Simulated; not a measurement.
Crystal: Zr2Au.

```
Au Zr
1.0
    -1.63600    1.63600    5.75000
     1.63600   -1.63600    5.75000
     1.63600    1.63600   -5.75000
Au Zr
1 2
Direct
  0.00000 0.00000 0.00000
  0.66000 0.66000 0.00000
  0.34000 0.34000 0.00000
```

| Quantity | Value |
| --- | --- |
| Program | unnamed code |
| Task | relaxation of cell and atoms |
| Functional | PBEsol |
| Dispersion | D3(BJ) |
| Potentials or basis | built-in PAW |
| Cutoff | 420 eV (not typed: the program's choice for these potentials) |
| k mesh | 11 × 11 × 11 |
| Occupations | fermi-dirac, width 0.05 eV |
| Spin | no spin polarisation |

At the start: volume 20.52 Å³/atom.

How do energy, volume and symmetry change on relaxing?

It ends after 5 steps and the volume is 19.76 Å³/atom (-3.7 %); space group I4/mmm (No. 139, to 0.05 Å).

The path:
```
step  energy change (eV)  largest force (eV/Å)  volume (Å³)
   1              0.0000                0.0262        61.56
   2             -0.0371                0.0014        59.53
   3             -0.0376                0.0011        59.25
   4             -0.0377                0.0001        59.27
   5             -0.0372                0.0000        59.27
```

Final structure:
```cif
data_structure
_symmetry_space_group_name_H-M 'P 1'
_symmetry_Int_Tables_number 1
_cell_length_a 6.1340
_cell_length_b 6.1340
_cell_length_c 6.1340
_cell_angle_alpha 149.507
_cell_angle_beta 149.507
_cell_angle_gamma 43.666
_cell_volume 59.27
loop_
_atom_site_label
_atom_site_type_symbol
_atom_site_fract_x
_atom_site_fract_y
_atom_site_fract_z
_atom_site_occupancy
Au1 Au 0.00000 0.00000 0.00000 1
Zr1 Zr 0.66002 0.66002 0.00000 1
Zr2 Zr 0.33998 0.33998 0.00000 1
```

Caveat: the plane-wave basis is chosen anew once the cell has moved, so the energies of steps on either side of that aren't comparable; pairwise dispersion overbinds metals, which lowers pressure and volume; the PAW data sets come from PBE, with cores solved anew for the run's functional, which leaves a small shift of forces and pressure.

The PBEsol+D3(BJ) cell relaxation behind this (3 atoms in its input) took 25 s of wall time on 2 threads of Intel Xeon 6975P-C (Granite Rapids), with a peak memory of 0.55 GiB. Command: `dft run input.yaml --threads 2 --pin off --max-ram 5632MiB --backend cpu --events-out ev --progress --plain --runs-dir out`. The host was shared with other jobs. The program was a development build.
